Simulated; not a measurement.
# ZnGeO3: a test of stability by relaxation

Aim: for ZnGeO3, disturb the structure and relax it again.

Program: an electronic-structure code. Level of theory: DFT PBE, scalar-relativistic, plane waves, PAW. These are calculated values, not measurements.

1 further run of the same task is left out (set aside as unsound or not needed).

**1. The starting structure**

It takes space group R3c (No. 161, trigonal). Conventional cell: a = 5.090 Å, b = 5.090 Å, c = 13.277 Å, α = 90.00°, β = 90.00°, γ = 120.00°. Around Zn (site symmetry 3) lie 6 O at 2.00 to 2.29 Å. Around Ge (site symmetry 3) lie 6 O at 1.90 to 1.99 Å. O (site symmetry 1) is surrounded by 2 Ge at 1.90 to 1.99 Å and 2 Zn at 2.00 to 2.29 Å.

Structure file:

```xyz
10
Lattice="2.5449 1.4693 4.4258 -2.5449 1.4693 4.4258 0.0000 -2.9386 4.4258" Properties=species:S:1:pos:R:3 pbc="T T T"
Zn    0.0000    0.0000    3.6939
Zn    0.0000    0.0000   10.3325
Ge    0.0000    0.0000    6.6551
Ge    0.0000    0.0000    0.0164
O     1.5290    0.1759    5.3904
O    -0.6122   -1.4122    5.3904
O    -0.9169    1.2362    5.3904
O     0.6122    1.5264    7.6032
O     1.0158   -1.2933    7.6032
O    -1.6280   -0.2331    7.6032
```

It goes back to an entry of the Materials Project, which need not be the stable form.

This cell was relaxed beforehand with the same method: volume 9.93 Å³/atom, gap on the mesh 1.36 eV.

**2. Zero of energy**

Reference values: F = -18632.3669 eV; pressure -0.02 GPa; largest force 0.004 eV/Å; gap on the mesh 1.36 eV. It was computed beforehand with the settings of the runs below.

**3. The disturbance**

All atoms moved at random, sigma 0.1 Å a component. Displacements in the unstrained cell, with the mean shift removed:

```
atom  ux (Å)  uy (Å)  uz (Å)
 Zn1  -0.074   0.080  -0.087
 Zn2   0.155   0.107   0.086
 Ge3  -0.099   0.098   0.105
 Ge4  -0.139  -0.009   0.093
  O5   0.021  -0.162  -0.134
  O6  -0.142  -0.089  -0.063
  O7   0.065  -0.016   0.024
  O8   0.097  -0.062   0.096
  O9   0.101   0.059  -0.103
 O10   0.016  -0.006  -0.016
```

**4. Single point of the disturbed structure**

File input.yaml:

```yaml
crystal:
  lattice:
    - [2.5448799295, 1.4692871124, 4.4257544185]
    - [-2.5448799295, 1.4692871124, 4.4257544185]
    - [0.0, -2.9385742247, 4.4257544185]
  atoms:
    - { symbol: Zn, position: [0.266253931, 0.2951978103, 0.2536088527] }
    - { symbol: Zn, position: [0.8272479213, 0.7664591373, 0.7604503291] }
    - { symbol: Ge, position: [0.5007534907, 0.5396267518, 0.4869530945] }
    - { symbol: Ge, position: [-0.0201806753, 0.0346275141, 0.0102315287] }
    - { symbol: O, position: [0.7020115731, 0.0930221427, 0.392619917] }
    - { symbol: O, position: [0.0827178325, 0.3792331617, 0.7417302998] }
    - { symbol: O, position: [0.3788160835, 0.7136778191, 0.1308642231] }
    - { symbol: O, position: [0.885277959, 0.6065779257, 0.247687909] }
    - { symbol: O, position: [0.6443312749, 0.2054350398, 0.8449067231] }
    - { symbol: O, position: [0.2275726091, 0.8609446974, 0.6257491229] }
basis:
  ecutwfc: 420
kpoints:
  mp_grid: { grid: [6, 6, 6] }
hamiltonian:
  xc: pbe
scf:
  occupations: { method: gaussian, width: 0.05 }
output:
  forces: true
  stress: true
  eigenvalues: true
```

Command:

```sh
$ dft run input.yaml --threads 2 --pin off --max-ram 5120MiB --backend cpu --events-out ev --progress --plain --runs-dir out
```

Output, cut to the lines that bear on the results:

```text
Warning: RAYON_NUM_THREADS=2 ignored (pool sized by the plan → 2); use --threads N
[...]
Pseudopotentials: kind: paw
Pseudopotential: Zn, paw, valence charge 12, recommended cutoff 420 eV (normal), Zn.paw
Pseudopotential: Ge, paw, valence charge 14, recommended cutoff 420 eV (normal), Ge.paw
Pseudopotential: O, paw, valence charge 6, recommended cutoff 420 eV (normal), O.paw
Functional definition: PBE
[...]
Crystal: 10 atoms, lattice volume = 99.292 Å³
Basis set: ecut = 420 eV, 1929 PW (Γ), exchange–correlation on 72×72×72 points (8 copies of the dense FFT grid, shifted against one another)
Bands: 54, of which v1, the nominal top of the filled ones, is band 44 counted from 1 (43 counted from 0)
Symmetry: 1 space group operations
Space group: P1 (ITA 1), of the structure as read, at distance tolerance 4.6e-5 Å
k-points: 112 of 216 (time reversal used)
[...]
SCF iter   1: F=—  HF=-18631.015173 eV  |F-HF|=—  |Δ(HF+E_count)|=         —  Δρ=2.82e-3  dr2=4.18e-3  ethr=1.77e-3  ⟨swp⟩=6.0  Hψ=24013  notcnv=0  defer=57
[...]
SCF iter   7: F=-18631.014340 eV  HF=-18631.014340 eV  |F-HF|=1.07e-8  |Δ(HF+E_count)|=   1.68e-7  Δρ=7.57e-6  dr2=4.48e-8  ethr=1.14e-10  ⟨swp⟩=6.7  Hψ=24065  notcnv=0
[...]
SCF converged after 7 iterations
Free energy (F): -18631.014340 eV
[...]
E sigma→0 (E₀):  -18631.014340 eV
Fermi energy:    9.934546 eV
[...]
--- Forces (eV/Å), atoms counted from 1 ---
  atom   1  Zn     2.35115115     0.01930581     0.80580425
  atom   2  Zn    -3.26319931    -0.64096025     0.47750347
  atom   3  Ge     2.44224643    -0.13198567    -1.22999020
  atom   4  Ge     1.47951317    -1.04433148    -0.79301930
  atom   5  O     -0.99986446     1.23714510     0.35915278
  atom   6  O      2.84137212     0.66435562     0.28627115
  atom   7  O     -0.52943099     0.24770929    -0.12198079
  atom   8  O     -2.26041327     0.50748612    -0.85617252
[...]
--- Stress (GPa, compression-positive) ---
       13.893735       2.701999      -4.398455
        2.702000       4.135187       2.283063
       -4.398454       2.283062       5.869926
  P = ⅓ Tr σ = 7.9663 GPa (79.663 kbar)
--- Band table (eV; the first three rows and the last of 112) ---
[...]
```

Wall time 31 s (2 threads of Arm Neoverse V1, shared host); peak memory 0.67 GiB.

**5. Changed: mp_grid.grid [9, 9, 9], mixing.algorithm anderson, mixing.beta 0.2**

input.yaml: that of step 4 with these lines changed.

```diff
@@ -19,3 +19,3 @@
 kpoints:
-  mp_grid: { grid: [6, 6, 6] }
+  mp_grid: { grid: [9, 9, 9] }
 hamiltonian:
@@ -24,5 +24,6 @@
   occupations: { method: gaussian, width: 0.05 }
+  mixing: { algorithm: anderson, beta: 0.2 }
 output:
   forces: true
+  eigenvalues: true
   stress: true
-  eigenvalues: true
```

Command:

```sh
$ dft run input.yaml --threads 2 --pin off --max-ram 5120MiB --backend cpu --events-out ev --progress --plain --runs-dir out
```

Output:

```text
Warning: RAYON_NUM_THREADS=2 ignored (pool sized by the plan → 2); use --threads N
Engine: dft, aarch64-unknown-linux-gnu
Pseudopotentials: kind: paw
Pseudopotential: Zn, paw, valence charge 12, recommended cutoff 420 eV (normal), Zn.paw
Pseudopotential: Ge, paw, valence charge 14, recommended cutoff 420 eV (normal), Ge.paw
Pseudopotential: O, paw, valence charge 6, recommended cutoff 420 eV (normal), O.paw
Functional definition: PBE
  parameter kappa = 0.804
  parameter beta = 0.06672455060314922
  exchange = pbe_x(kappa = kappa, mu = beta*pi^2/3)
  correlation = pbe_c(beta = beta)
Crystal: 10 atoms, lattice volume = 99.292 Å³
Basis set: ecut = 420 eV, 1929 PW (Γ), exchange–correlation on 72×72×72 points (8 copies of the dense FFT grid, shifted against one another)
Bands: 54, of which v1, the nominal top of the filled ones, is band 44 counted from 1 (43 counted from 0)
Symmetry: 1 space group operations
Space group: P1 (ITA 1), of the structure as read, at distance tolerance 4.6e-5 Å
k-points: 365 of 729 (time reversal used)
Non-local potential: Zn, projectors of the file, l = 0: 2, l = 1: 2, l = 2: 3, l = 3: 1
Non-local potential: Ge, projectors of the file, l = 0: 2, l = 1: 2, l = 2: 3, l = 3: 1
Non-local potential: O, projectors of the file, l = 0: 2, l = 1: 2, l = 2: 1
PAW form: soft (Blöchl's): semilocal exchange-correlation on the pseudo side does not see the compensation charge
PAW one-centre angular grid: Zn, 590 points (default); XC on 64 Gauss nodes
PAW one-centre angular grid: Ge, 590 points (default); XC on 64 Gauss nodes
PAW one-centre angular grid: O, 110 points (default); XC on 64 Gauss nodes
Initial density: superposition of atomic densities (neutral atoms: chi_scale 0, normalization atom), corrected by the library's trained network
Initial wavefunctions: pseudopotential atomic-orbital guess
Functional: x = pbe(κ = 0.804, μ = 0.2195149727645171), c = pbe(β = 0.06672455060314922)
SCF iter   1: F=—  HF=-18631.015648 eV  |F-HF|=—  |Δ(HF+E_count)|=         —  Δρ=2.81e-3  dr2=4.17e-3  ethr=1.77e-3  ⟨swp⟩=6.0  Hψ=78325  notcnv=0  defer=166
preconditioner: auto → Resta (q_TF=auto, 2.674 Å⁻¹)  ε∞=4.7  [insulator: Δε(μ)=1.168 eV  Ē_g=18.083 eV  σ=0.050 eV  W_gap=1.00  n_scr=26 (ndim 8)  ℏωp=35.0 eV  f_vac=0.003  D(μ)=0.00/eV (n_scr^D=0)  ε∞_Penn≈4.7]
SCF iter   2: F=—  HF=-18631.014348 eV  |F-HF|=—  |Δ(HF+E_count)|=   1.30e-3  Δρ=2.20e-3  dr2=2.67e-3  ethr=4.74e-6  ⟨swp⟩=1.0  Hψ=23220  notcnv=0  defer=530  κ⁻¹=1.0e0(r=1)
SCF iter   3: F=—  HF=-18631.014753 eV  |F-HF|=—  |Δ(HF+E_count)|=   4.05e-4  Δρ=7.83e-4  dr2=3.66e-4  ethr=3.03e-6  ⟨swp⟩=2.1  Hψ=28124  notcnv=0  defer=338  κ⁻¹=3.7e-3(r=2)
automatic band count: iteration 3 solves 53 bands in place of 54: the levels show a gap, and the empty bands left out lie too high to hold charge; the band table lists the bands solved (type scf.n_extra_bands for more)
SCF iter   4: F=—  HF=-18631.014797 eV  |F-HF|=—  |Δ(HF+E_count)|=   4.34e-5  Δρ=3.58e-4  dr2=9.07e-5  ethr=4.16e-7  ⟨swp⟩=2.4  Hψ=29576  notcnv=0  defer=338  κ⁻¹=1.5e-3(r=3)
SCF iter   5: F=—  HF=-18631.014803 eV  |F-HF|=—  |Δ(HF+E_count)|=   5.91e-6  Δρ=1.97e-4  dr2=2.11e-5  ethr=1.03e-7  ⟨swp⟩=2.0  Hψ=28386  notcnv=0  defer=338  κ⁻¹=4.8e-5(r=4)
SCF iter   6: F=—  HF=-18631.014806 eV  |F-HF|=—  |Δ(HF+E_count)|=   3.43e-6  Δρ=6.77e-5  dr2=2.87e-6  ethr=2.39e-8  ⟨swp⟩=2.8  Hψ=33953  notcnv=0  defer=338  κ⁻¹=2.2e-6(r=5)
SCF iter   7: F=—  HF=-18631.014807 eV  |F-HF|=—  |Δ(HF+E_count)|=   8.70e-7  Δρ=3.24e-5  dr2=6.62e-7  ethr=3.26e-9  ⟨swp⟩=2.3  Hψ=29925  notcnv=0  defer=338  κ⁻¹=3.3e-7(r=6)
SCF iter   8: F=—  HF=-18631.014807 eV  |F-HF|=—  |Δ(HF+E_count)|=   4.67e-7  Δρ=1.90e-5  dr2=2.05e-7  ethr=7.52e-10  ⟨swp⟩=2.0  Hψ=34190  notcnv=0  defer=338  κ⁻¹=1.5e-7(r=7)
SCF iter   9: F=-18631.014807 eV  HF=-18631.014807 eV  |F-HF|=2.77e-8  |Δ(HF+E_count)|=   2.36e-8  Δρ=8.10e-6  dr2=5.36e-8  ethr=1.14e-10  ⟨swp⟩=8.5  Hψ=73083  notcnv=0
SCF 1 converged in 9 iterations: F = -18631.014807 eV  dr2 = 5.36e-8
SCF converged after 9 iterations
Stability not checked: this state was not tested for a lower state beside it, because the mixer in use, unlike msr1, does not test its closes by its own steps (another_mixer; see scf.mixing.algorithm and scf.lower_state_search)
Free energy (F): -18631.014807 eV
Harris-Foulkes:  -18631.014807 eV  (|F-HF|=2.77e-8)
Internal energy: -18631.014807 eV  (E = F + TS)
E sigma→0 (E₀):  -18631.014807 eV
Fermi energy:    9.935867 eV
--- Per-component energies (eV) ---
  E_band       = -78.658243
  E_kinetic    = 1542.378948
  E_local      = -9081.267981  (includes V_loc(G=0)·N_el)
  E_nonlocal   = 2379.651253
  E_hartree    = 3774.077063
  E_xc         = -865.064133
  E_vxc        = -795.331288  (∫ρ·V_xc dr)
  E_paw        = -8667.605158  (= ΣΔE_a)
  E_vpaw       = -1672.249965  (= ΣTr[D̂ρ^β])
  E_aug_tail   = 0.014545  (compensation charges beyond the density's cutoff)
  E_ewald      = -7713.199344
  E_smearing   = -0.000000  (= −TS)
  E_closure    = -0.000000  (closes the sum)
  Σ components = -18631.014807   (vs F -18631.014807, Δ=0.00e0)
--- Forces (eV/Å), atoms counted from 1 ---
  atom   1  Zn     2.35127528     0.01932301     0.80574472
  atom   2  Zn    -3.26322281    -0.64094992     0.47742661
  atom   3  Ge     2.44213408    -0.13198326    -1.22989293
  atom   4  Ge     1.47948422    -1.04430880    -0.79310937
  atom   5  O     -0.99979807     1.23707510     0.35924255
  atom   6  O      2.84131529     0.66433887     0.28630904
  atom   7  O     -0.52941011     0.24780465    -0.12200089
  atom   8  O     -2.26040186     0.50737824    -0.85613054
  atom   9  O     -1.05040964    -0.92944173     0.14264908
  atom  10  O     -1.01097164     0.07081363     0.92979832
  max |Σ_I F_I| component: 4.98e-5 eV/Å
--- Stress (GPa, compression-positive) ---
       13.895125       2.701743      -4.398498
        2.701743       4.136640       2.282787
       -4.398499       2.282788       5.872355
  P = ⅓ Tr σ = 7.9680 GPa (79.680 kbar)
--- Band table (eV; the first three rows and the last of 365) ---
  k-point 0: bands = ["-14.9868", "-14.9307", "-14.8499", "-14.7985", "-14.7489", "-14.7305", "-14.7135", "-14.6895", "-14.6831", "-14.6542", "-10.3687", "-8.3745", "-8.1693", "-7.8429", "-7.4875", "-7.0799", "-0.5666", "2.5404", "2.8971", "3.4514", "3.7461", "4.0121", "4.0851", "4.4397", "4.5579", "4.6003", "4.8606", "4.9487", "5.0920", "5.1716", "5.2865", "5.5898", "5.7724", "5.9406", "6.1511", "7.2388", "7.7094", "8.3154", "8.4211", "8.5738", "8.7595", "8.9483", "9.1480", "9.3613", "10.5077", "14.5383", "15.5474", "16.4478", "17.4107", "17.6503", "18.0871", "19.4705", "20.1592"]
  k-point 1: bands = ["-14.9839", "-14.9277", "-14.8532", "-14.8016", "-14.7487", "-14.7299", "-14.7138", "-14.6895", "-14.6832", "-14.6545", "-10.3151", "-8.4054", "-8.1838", "-7.8504", "-7.5038", "-7.1152", "-0.4755", "2.4335", "2.9444", "3.3758", "3.7403", "4.0112", "4.1232", "4.4191", "4.5189", "4.6245", "4.8141", "4.9459", "5.0963", "5.2445", "5.3927", "5.5657", "5.9460", "6.1037", "6.3281", "7.1480", "7.5898", "8.0944", "8.2685", "8.4040", "8.7393", "8.9018", "9.1210", "9.3551", "10.9287", "14.5585", "15.5202", "16.3213", "17.4315", "17.8073", "18.2417", "19.2750", "20.0891"]
  k-point 2: bands = ["-14.9760", "-14.9196", "-14.8619", "-14.8104", "-14.7482", "-14.7281", "-14.7149", "-14.6893", "-14.6835", "-14.6553", "-10.1585", "-8.5531", "-8.1852", "-7.8474", "-7.5495", "-7.2066", "-0.2185", "2.1138", "3.0427", "3.3591", "3.7250", "3.9803", "4.1695", "4.4088", "4.4569", "4.7292", "4.7761", "4.9416", "5.1631", "5.3296", "5.5572", "5.6033", "6.2136", "6.5521", "6.6889", "6.8739", "7.2446", "7.6340", "8.0436", "8.1747", "8.6744", "8.8398", "9.0692", "9.3030", "11.6688", "14.6381", "15.1121", "16.5292", "17.3281", "18.1407", "18.4894", "19.0647", "19.9067"]
  k-point 364: bands = ["-14.9556", "-14.9103", "-14.8720", "-14.8353", "-14.7472", "-14.7214", "-14.7198", "-14.6889", "-14.6834", "-14.6575", "-9.4736", "-9.2266", "-8.1007", "-7.9697", "-7.5791", "-7.4280", "0.7285", "1.2604", "3.0228", "3.6085", "3.8142", "4.0077", "4.2462", "4.4061", "4.6400", "4.7457", "4.9006", "4.9573", "5.0449", "5.4184", "5.5279", "5.8823", "6.0513", "6.4428", "6.7897", "6.9413", "7.2300", "7.5213", "7.9866", "8.1333", "8.3835", "8.6887", "8.8192", "9.1158", "13.3013", "13.4917", "15.4439", "16.4145", "17.4687", "18.3693", "18.5382", "19.1265", "19.7380"]
```

Run time: 2 min. Hardware: 2 threads of Arm Neoverse V1, shared host; peak memory 1.4 GiB.

```
    run     ending  energy change  pressure (GPa)  gap (eV)  force (eV/Å)  cycles   time
 step 4  converged              0             8.0      1.15          3.36       7   31 s
variant  converged   0.0 meV/atom             8.0      1.15          3.36       9  2 min
```

Changing the k-point mesh and mixing leaves the energy as it was (0.0 meV/atom). Cost: 9 SCF cycles against 7, 2 min against 31 s.

**6. Relaxation of the disturbed structure**

input.yaml: that of step 4 with these lines changed.

```diff
@@ -28 +28,5 @@
   eigenvalues: true
+relax:
+  adjacent_minimum: "off"
+  f_tol: 0.01
+  max_steps: 80
```

Command:

```sh
$ dft run input.yaml --threads 2 --pin off --max-ram 5120MiB --backend cpu --events-out ev --progress --plain --runs-dir out
```

Output, cut to the lines that bear on the results:

```text
Warning: output.stress: scf.convergence.dr2_threshold = 1e-7 eV (the SCF's general default) is looser than the 1e-9 eV advised for a printed stress (1e-10 eV for each atom of the cell: 10). What an SCF threshold leaves in a stress goes as its square root, and in the free energy as the [...]
Warning: RAYON_NUM_THREADS=2 ignored (pool sized by the plan → 2); use --threads N
[...]
Pseudopotentials: kind: paw
Pseudopotential: Zn, paw, valence charge 12, recommended cutoff 420 eV (normal), Zn.paw
Pseudopotential: Ge, paw, valence charge 14, recommended cutoff 420 eV (normal), Ge.paw
Pseudopotential: O, paw, valence charge 6, recommended cutoff 420 eV (normal), O.paw
Functional definition: PBE
[...]
Crystal: 10 atoms, lattice volume = 99.292 Å³
Basis set: ecut = 420 eV, 1929 PW (Γ), exchange–correlation on 72×72×72 points (8 copies of the dense FFT grid, shifted against one another)
Bands: 54, of which v1, the nominal top of the filled ones, is band 44 counted from 1 (43 counted from 0)
Symmetry: 1 space group operations
[...]
       -0.000314       0.000349      -0.059169
  P = ⅓ Tr σ = -0.0204 GPa (-0.204 kbar)
--- Band table (eV; the first three rows and the last of 112) ---
[...]
--- Relaxed structure (5 steps of the walk, 5 accepted, 0 SCFs on fresh bases) ---
  F+E_penalty+E_count = -18632.36688125 eV   max|allowed force component| = 7.554e-3 eV/Å
  atoms:
    - { symbol: Zn, position: [0.27813847995093105, 0.2781454199965051, 0.2781403849857802] }
    - { symbol: Zn, position: [0.7781407906793115, 0.7781373194947394, 0.7781358188379301] }
    - { symbol: Ge, position: [0.5013051282588225, 0.5013075000252303, 0.5013110486098112] }
    - { symbol: Ge, position: [0.001299351854992545, 0.0013066810039940547, 0.001302978968896315] }
    - { symbol: O, position: [0.7263683924531155, 0.12545984472193805, 0.3661289677964625] }
    - { symbol: O, position: [0.1254503415924459, 0.36612886020084456, 0.7263683111995726] }
    - { symbol: O, position: [0.3661395998357452, 0.7263773678342771, 0.12544838099001343] }
    - { symbol: O, position: [0.8661304777556549, 0.625446605686266, 0.22638014623852076] }
    - { symbol: O, position: [0.6254576599839565, 0.22636189188629413, 0.8661307388705783] }
    - { symbol: O, position: [0.22637177743502462, 0.8661305090499118, 0.6254552234024351] }
```

Run time: 2.9 min. Hardware: 2 threads of Arm Neoverse V1, shared host; peak memory 0.7 GiB.

The steps of the relaxation:

```
step  energy from step 1 (eV/cell)  largest force component (eV/Å)
   1                        0.0000                          3.2633
   2                       -0.6904                          1.8934
   3                       -1.3513                          0.0695
   4                       -1.3525                          0.0076
   5                       -1.3525                          0.0076
```

Step 1 is the start.

**7. What came out**

| quantity | value |
| --- | --- |
| cost of the disturbance | 135.3 meV/atom |
| end of the relaxation, from the reference | +0.0 meV/atom |
| final space group | R3c (tolerance 0.05 Å; reference R3c) |
| step 5, run with mp_grid.grid [9, 9, 9], mixing.algorithm anderson, mixing.beta 0.2 (against step 4) | 0.0 meV/atom |

**Reading.** It comes back to the reference (within 1.5 meV/atom), so the structure resists this disturbance.
